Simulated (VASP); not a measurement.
# SnSb under changes of volume

One of the cells (29.631 Å³/atom); the others are scaled copies at fixed shape and fractional positions:

```
Sb Sn
1.0
     1.73795   -2.71259    0.00000
     1.73795    2.71259    0.00000
    -0.04019    0.00000    6.28537
Sb Sn
1 1
Direct
  0.00000 0.00000 0.50000
  0.00000 0.00000 0.00000
```

The cell comes from a database or a generator and needn't be the stable form of this composition.

| Item | Value |
| --- | --- |
| Program | VASP 6.6.1 |
| Functional | PBE |
| Potentials or basis | VASP PAW PBE potentials, release 64 (Sb, Sn_d) |
| Cutoff | 520 eV |
| k mesh | 9 × 9 × 5 |
| Occupations | fermi-dirac, width 0.05 eV |
| Spin | no spin polarisation |

```csv
volume (Å³/atom),energy over the lowest point (meV/atom),pressure (GPa)
27.307,?,?
27.888,5.52,2.1
28.469,0.00,0.9
29.631,0.85,-1.1
30.212,6.42,-2.0
30.793,14.95,-2.7
```

What does the run at 27.307 Å³/atom give?

Energy over the lowest point 15.60 meV/atom; pressure 3.5 GPa.

Worked out: A Birch-Murnaghan fit of order 3 (a polynomial in V^(-2/3)) to the other rows has its minimum at 28.97 Å³/atom with B0 = V·E''(V) = 51 GPa and B' = 4.4 at fixed shape and positions, which overstates the stiffness. It gives 15.62 meV/atom at 27.307 Å³/atom, against the run's 15.60, and -dE/dV = 3.5 GPa, against 3.5.

Energies are extrapolated to zero smearing.

Cost: 6 timed runs behind this (PBE equation of state; inputs of 2 atoms) needed 34 to 57 s of wall time each (median 45 s), on one MPI rank of Intel Xeon Platinum 8559C (Emerald Rapids). Launch command: `mpirun -np 1 vasp_std > vasp.out`. The hosts were shared, so the times are rough.
